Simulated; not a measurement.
Crystal: MgTe.

```xyz
2
Lattice="0.0000 2.9724 2.9724 2.9724 0.0000 2.9724 2.9724 2.9724 0.0000" Properties=species:S:1:pos:R:3 pbc="T T T"
Te    2.9724    2.9724    2.9724
Mg    0.0000    0.0000    0.0000
```

The cell comes from a database or a generator and needn't be the stable form of this composition.

Base run:

| Quantity | Value |
| --- | --- |
| Program | unnamed code |
| Functional | PBEsol |
| Potentials or basis | built-in PAW |
| Cutoff | 420 eV (not typed: the program's choice for these potentials) |
| k mesh | 6 × 6 × 6 |
| Occupations | fermi-dirac, width 0.05 eV |
| Spin | spin-orbit coupling, no magnetisation |

Its results: band gap on the k mesh 0.15 eV, indirect (least direct gap 1.84 eV); pressure -0.8 GPa.

Problem. The run is repeated on the same cell with these changes: functional from PBEsol to r2SCAN; cutoff from 420 eV (not typed: the program's choice for these potentials) to 500 eV (not typed: the program's choice for these potentials). What comes out?

Solution. Band gap on the k mesh 0.72 eV, indirect (least direct gap 2.66 eV); pressure 0.2 GPa.

r2SCAN gives the wider gap, since meta-GGAs in the generalised Kohn-Sham scheme recover part of the derivative discontinuity.

Caveats: the PAW data sets come from PBE, with cores solved anew for the run's functional, which leaves a small shift of forces and pressure.

Wall time of the runs with 2 atoms in the input: PBEsol band structure with spin-orbit coupling, 23 s; r2SCAN band structure with spin-orbit coupling, 51 s. They ran on 2 threads of Arm Neoverse V2. This isn't a like-for-like benchmark. The hosts were shared, so the times are rough. The program was a development build.
